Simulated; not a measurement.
A crystal relaxed with r2SCAN in a plane-wave code has space group P6_3/mmc (No. 194) and a = 3.216 Å, c = 11.351 Å.

```json
{"atom": "Sc", "site": "2a", "x": "0.0000", "y": "0.0000", "z": "0.5000"}
{"atom": "Xx", "site": "2c", "x": "0.3333", "y": "0.6667", "z": "0.2500"}
{"atom": "O", "site": "4f", "x": "0.3333", "y": "0.6667", "z": "0.0895"}
```

The r2SCAN gap is indirect, 2.57 eV (H to M), below the direct gap of 2.58 eV at M. Least and direct gap differ so little that the kind isn't settled. With HSE06 the valence top lies at H and the conduction bottom at M, 3.67 eV higher; the smallest vertical gap, at M, is 3.74 eV. Meshes: r2SCAN 12×12×2, HSE06 6×6×2. r2SCAN's ε∞ is 5.8 along x and y, 4.9 along z.

Q: Which element is Xx?
A. Cu
B. Au
C. Ag
D. Li

A: A. Xx is Cu: ScCuO2 (from a published structure). Sc is surrounded by 6 O at 2.12 Å; Cu is surrounded by 2 O at 1.82 Å; O is surrounded by 1 Cu at 1.82 Å and 3 Sc at 2.12 Å.

No spin polarisation; the structure comes from an open crystallographic database, the properties from the calculation.

The meshes of the hybrids are coarse, so their gaps aren't converged to the digits shown.

Timing: 7 timed runs behind this (inputs of 8 atoms) needed 7.3 s to 2.8 min of wall time each (median 47 s), on 2 threads of AMD EPYC 7R13 (Zen 3), plus one NVIDIA H100 GPU for 2 of the runs. The hosts were shared, and the program was a development build.
